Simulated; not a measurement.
Ca2CuO3: computed properties

Computed with DFT PBE, scalar-relativistic, plane waves, PAW.

Settings: cutoff 420 eV, Γ-centred mesh 14×14×14 on the computed 6-atom cell, Gaussian smearing of 0.10 eV; no spin polarisation.

The structure is relaxed at this level of theory with its symmetry kept. Whether it is the stable form of this composition wasn't checked.

The structure is orthorhombic, space group Immm (No. 71). Conventional cell: a = 3.291 Å, b = 3.833 Å, c = 12.160 Å, α = 90.00°, β = 90.00°, γ = 90.00°. Ca (site symmetry mm2) is surrounded by 7 O at 2.31 to 2.53 Å. Cu (site symmetry mmm) is surrounded by 4 O at 1.92 to 1.95 Å. O (site symmetry mm2) is surrounded by 1 Cu at 1.95 Å. O (site symmetry mmm) has 2 Cu at 1.92 Å as nearest neighbours.

- Volume per atom: 86.2 bohr³
- Formation energy from the elements' standard states (uncorrected): -2.164 eV/atom
- Kohn–Sham band gap: none (metal)
- Density of states at the Fermi level: 0.73 states/eV per cell
- Löwdin character within 0.5 eV of the Fermi level: O 2p 48 %, Cu 3d 45 %
- Bader charges (e): Ca (2 in the cell) 1.52, Cu (1 in the cell) 0.85, O (2 in the cell) -1.33, O (1 in the cell) -1.23

Spin polarisation was left out, and a magnetic state may lie lower.

A ferromagnetic start lost its moments in a first run, so spin was left out; other magnetic orders weren't tried.

Time and hardware: 4 timed runs behind this needed 4 s to 2.6 min of wall time each, on one thread (processor not recorded). Among them: PBE single point, 2.6 min. The program was a development build.
